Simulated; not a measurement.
SnSb, 2 atoms in the cell. The structure is cubic, space group Fm-3m (No. 225). Conventional cell: a = 6.130 Å, b = 6.130 Å, c = 6.130 Å, α = 90.00°, β = 90.00°, γ = 90.00°. Sb (site symmetry m-3m) is surrounded by 6 Sn at 3.06 Å. Sn (site symmetry m-3m) is surrounded by 6 Sb at 3.06 Å. Measurements of this composition are mostly on another form, of space group No. 166.

```yaml
Program: an electronic-structure code
Task: electrostatic potential
Functional: BPBE
Dispersion: D4
Potentials_or_basis: built-in PAW
Cutoff: "420 eV (not typed: the program's choice for these potentials)"
k_mesh: 8 × 8 × 8
Occupations: methfessel-paxton, width 0.01 eV
Spin: spin-orbit coupling, no magnetisation
```

Potentials or basis: built-in PAW.

Launch:

```sh
$ dft run input.yaml --threads 1 --pin off --max-ram 2560MiB --backend cpu --events-out ev --progress --plain --runs-dir out
```

Hardware: 1 thread of Arm Neoverse V1, on a shared host.

How long does it take, and how much memory?

It took 16 s on 1 thread of Arm Neoverse V1, with other jobs on the host, peak memory 0.5 GiB. Counts: scf iterations 8, plane waves 1139, k points 29, bands 38.
